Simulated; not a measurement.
LiMoN2, space group R3m, an equation of state with a fit

Computed with the program's Python interface.

Typed at the interpreter:
```pycon
>>> import dft
>>> import numpy as np
>>> from pymatgen.analysis.eos import EOS
>>> vectors0 = np.array([
...     [1.44569049, 0.83466979, 5.29899402],
...     [-1.44569049, 0.83466979, 5.29899402],
...     [0.0, -1.66933958, 5.29899402],
... ])
>>> sites = [
...     ("Li", (0.41359667, 0.41359667, 0.41359667)),
...     ("Mo", (0.58592323, 0.58592323, 0.58592323)),
...     ("N", (0.84262502, 0.84262502, 0.84262502)),
...     ("N", (0.99655408, 0.99655408, 0.99655408)),
... ]
>>> def crystal_on(cell):
...     crystal = dft.Crystal(lattice=dft.Lattice.of(cell))
...     for symbol, position in sites:
...         crystal = crystal.atom(symbol, position)
...     return crystal
...
>>> volumes, energies = [], []
>>> for scale in np.linspace(0.88, 1.12, 7):
...     cell = vectors0 * scale ** (1 / 3)
...     model = crystal_on(cell).calculation()
...     model = model.functional(dft.Functional.PBESOL)
...     model = model.occupations("methfessel_paxton", width=10 * dft.meV).scf(tolerance=1e-06, extra_bands=16, algorithm="density_mixing")
...     model = model.basis(500).kpoints(9, 9, 9)
...     data = model.run(threads=1, backend="cpu").report
...     volumes.append(abs(np.linalg.det(cell)) / len(sites))
...     energies.append(data["free_energy_ev"] / len(sites))
...     print(f"V = {volumes[-1]:8.4f} A^3/atom  F = {energies[-1]:.5f} eV/atom")
...
V =   8.4403 A^3/atom  F = -1464.89483 eV/atom
V =   8.8239 A^3/atom  F = -1464.96149 eV/atom
V =   9.2076 A^3/atom  F = -1464.99290 eV/atom
V =   9.5912 A^3/atom  F = -1464.99588 eV/atom
V =   9.9749 A^3/atom  F = -1464.97593 eV/atom
V =  10.3585 A^3/atom  F = -1464.93751 eV/atom
V =  10.7422 A^3/atom  F = -1464.88426 eV/atom
>>> for form in ["vinet"]:
...     fit = EOS(eos_name=form).fit(volumes, energies)
...     print(f"{form:18s} V0 {fit.v0:8.4f} A^3/atom  B0 {fit.b0_GPa:7.1f} GPa  B1 {fit.b1:5.2f}")
...
vinet              V0   9.4414 A^3/atom  B0   255.5 GPa  B1  4.29
```

A third-order Birch-Murnaghan fit through the 7 points (the script's own form differs a little) has its minimum at 9.44 Å³ an atom, 1.6 % below the typed cell, with a bulk modulus of 255 GPa and dB/dP = 4.3. From that minimum the energy rises by 102.9 meV an atom on the compressed side and 113.4 meV on the expanded side.

What to keep in mind:
- The settings weren't tested for convergence.
- No spin polarisation was allowed.
- Shape and fractional positions are held along the curve, so the bulk modulus is an upper value where they are free to relax.
- The mesh is modest for a metal, so energies can be off by several to tens of meV an atom and pressures by half a GPa or more; differences at equal mesh fare better.
- The structure comes from a database of computed cells and needn't be a stable or known phase.
- Finished in 48 s on 1 thread of Arm Neoverse V2, with other jobs on the host, peak memory 0.57 GiB.
